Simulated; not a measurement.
## BiF₃: the change of pressure and energy less free atoms with volume per atom

All results are calculated. Periodic Kohn-Sham DFT of a crystal at fixed atoms; pressure and stress are positive in compression; the energy is the free energy less that of spherical unpolarised free atoms; site moments are those in the method's own spheres, positive along +z.

Cell of the first row (space group Fm-3m, No. 225):
```
cell vectors (Å)
   0.0000     2.8336     2.8336
   2.8336     0.0000     2.8336
   2.8336     2.8336     0.0000
atoms (fractions of the cell vectors)
Bi  0.00000  0.00000  0.00000
F   0.50000  0.50000  0.50000
F   0.25000  0.25000  0.25000
F   0.75000  0.75000  0.75000
```

Settings of every row: method all-electron LAPW; functional LDA; relativity scalar; k mesh 8x8x8; filling fermi-dirac; smearing width 0.01 eV; basis error target 0.5 meV/atom; nucleus gaussian.

Atom start moment: 0 on all atoms.

Limits: no spin-orbit coupling on heavy atoms.

```
row  volume per atom (Å³)  pressure (GPa)  energy less free atoms (eV/atom)
  1                11.376               ?                                 ?
  2                11.618           -6.39                           -5.1739
  3                 11.86          -8.965                           -5.1622
  4                11.981         -10.137                            -5.155
  5                12.102         -11.238                            -5.147
  6                12.223         -12.271                           -5.1381
  7                12.344         -13.242                           -5.1284
  8                12.586         -15.006                           -5.1071
  9                12.828         -16.557                           -5.0832
```

Question: what pressure and energy less free atoms should row 1 give?

Worked fit of pressure. Take u = (V_r/V)^(2/3) − 1 with V_r = 12.163 Å³ an atom, which is twice the finite (Eulerian) strain; such expansions in the strain, on which the Birch-Murnaghan equation of state is built, carry the rest volume and the bulk modulus. The shown rows have u = 0.03103, 0.01696, 0.0101, 0.00336, -0.00328, -0.0098, -0.02253, -0.03487. Least squares give pressure = −11.767 + 155.798 × u + 546.95 × u² + 531 × u³ GPa; a parabola predicts inner rows, each left out in turn, worse (root mean square 0.0049 against 0.00083 GPa). The rows lie off it by 0.000, 0.000, 0.000, -0.001, 0.001, 0.000, 0.000, 0.000. The withheld row has u = 0.0456, so the fit gives −11.767 + 155.798 × (0.0456) + 546.95 × (0.0456)² + 531 × (0.0456)³ = -3.475 GPa.

The calculation gave -3.474 GPa. The fit lies 0.001 GPa (0.0076 % of the column's range) below it, one unit of the last digit. This row lies beyond the range of the fit.

Worked fit of energy less free atoms. Take u = (V_r/V)^(2/3) − 1 with V_r = 12.163 Å³ an atom, which is twice the finite (Eulerian) strain; such expansions in the strain, on which the Birch-Murnaghan equation of state is built, carry the rest volume and the bulk modulus. The shown rows have u = 0.03103, 0.01696, 0.0101, 0.00336, -0.00328, -0.0098, -0.02253, -0.03487. Least squares give energy less free atoms = −5.14257 − 1.3364 × u + 10.523 × u² eV/atom; a straight line predicts inner rows, each left out in turn, worse (root mean square 0.0034 against 4.9e-05 eV/atom). The rows lie off it by 0.0000, 0.0000, 0.0000, -0.0001, 0.0000, 0.0001, 0.0000, 0.0000. The withheld row has u = 0.0456, so the fit gives −5.14257 − 1.3364 × (0.0456) + 10.523 × (0.0456)² = -5.1816 eV/atom.

The calculation gave -5.1814 eV/atom. The fit lies 0.0002 eV/atom (0.2 % of the column's range) below it; its largest miss of a shown row is 0.0001 eV/atom. This row lies beyond the range of the fit.

Timing: 9 timed runs behind this (inputs of 4 atoms) took 23 to 46 s of wall time each (median 27 s), on one thread of Arm Neoverse V1 or Arm Neoverse V2. Launch command: `dft run input.yaml --threads 1 --pin off --max-ram 4096MiB --backend cpu --events-out ev --progress --plain --runs-dir out`. The hosts were shared, and the program was a development build.
